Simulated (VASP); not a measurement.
Input of a VASP 6.6.1 run:

run.py

```python
from ase.calculators.vasp import Vasp
from ase.filters import FrechetCellFilter
from ase.io import read
from ase.optimize import BFGS

atoms = read('ZnSe.cif')
calc = Vasp(
    directory='calc',
    xc='lda',
    pp='LDA',
    setups='recommended',
    pp_version='54',
    prec='Accurate',
    encut=600,
    ediff=1e-06,
    ismear=-1,
    sigma=0.05,
    lreal=False,
    lasph=True,
    nelm=60,
    algo='Fast',
    isif=2,
    lwave=False,
    lcharg=False,
    isym=1,
    kpts=[8, 8, 8],
    gamma=False,
)
atoms.calc = calc
opt = BFGS(FrechetCellFilter(atoms), trajectory='relax.traj')
converged = opt.run(fmax=0.02, steps=40)
print('converged:', converged)

print('energy (eV):', atoms.get_potential_energy())
print('free energy (eV):', atoms.get_potential_energy(force_consistent=True))
print('forces (eV/A):')
print(atoms.get_forces())
print('stress (eV/A^3, Voigt):', atoms.get_stress())
print('Fermi level (eV):', calc.get_fermi_level())
print('cell (A, degrees):', atoms.cell.cellpar())
print('volume (A^3):', atoms.get_volume())
print('scaled positions:')
print(atoms.get_scaled_positions())
```

File ZnSe.cif:

```cif
data_ZnSe
_cell_length_a 4.00759839
_cell_length_b 4.00759839
_cell_length_c 4.00759839
_cell_angle_alpha 60.00000000
_cell_angle_beta 60.00000000
_cell_angle_gamma 60.00000000
_space_group_name_H-M_alt 'P1'
_space_group_name_Hall 'P 1'
_space_group_IT_number 1
loop_
_space_group_symop_operation_xyz
'x,y,z'
loop_
_atom_site_label
_atom_site_type_symbol
_atom_site_symmetry_multiplicity
_atom_site_Wyckoff_symbol
_atom_site_fract_x
_atom_site_fract_y
_atom_site_fract_z
_atom_site_occupancy
Se1 Se 1 a 0.7517060000 0.7447360000 0.7504700000 1
Zn1 Zn 1 a 0.0079170000 -0.0057540000 0.0009450000 1
```

Potentials or basis: VASP PAW LDA potentials, release 54 (Se, Zn).

Run with:

```bash
$ python run.py
```

Estimate the space group after relaxing (to 0.05 Å).

F-43m (No. 216).

Estimate the relaxed cell.

a = 3.945 Å, b = 3.939 Å, c = 3.940 Å, α = 60.09°, β = 60.14°, γ = 60.13°.

Estimate the relaxed volume.

21.70 Å³/atom.

Step by step:
```tsv
step	energy change (eV)	largest force (eV/Å)	pressure (GPa)	volume (Å³)
1	0.0000	0.1321	-3.02	45.51
2	-0.0079	0.1112	-2.50	45.10
3	-0.0231	0.0074	0.21	43.26
4	-0.0232	0.0066	-0.02	43.40
```

LDA usually gives volumes a few per cent too small. Zero-point motion and thermal expansion aren't in these numbers.

Time and hardware: the LDA cell relaxation behind this (2 atoms in its input) took 11 min on one MPI rank of Intel Xeon Platinum 8488C (Sapphire Rapids). The host was shared with other jobs.
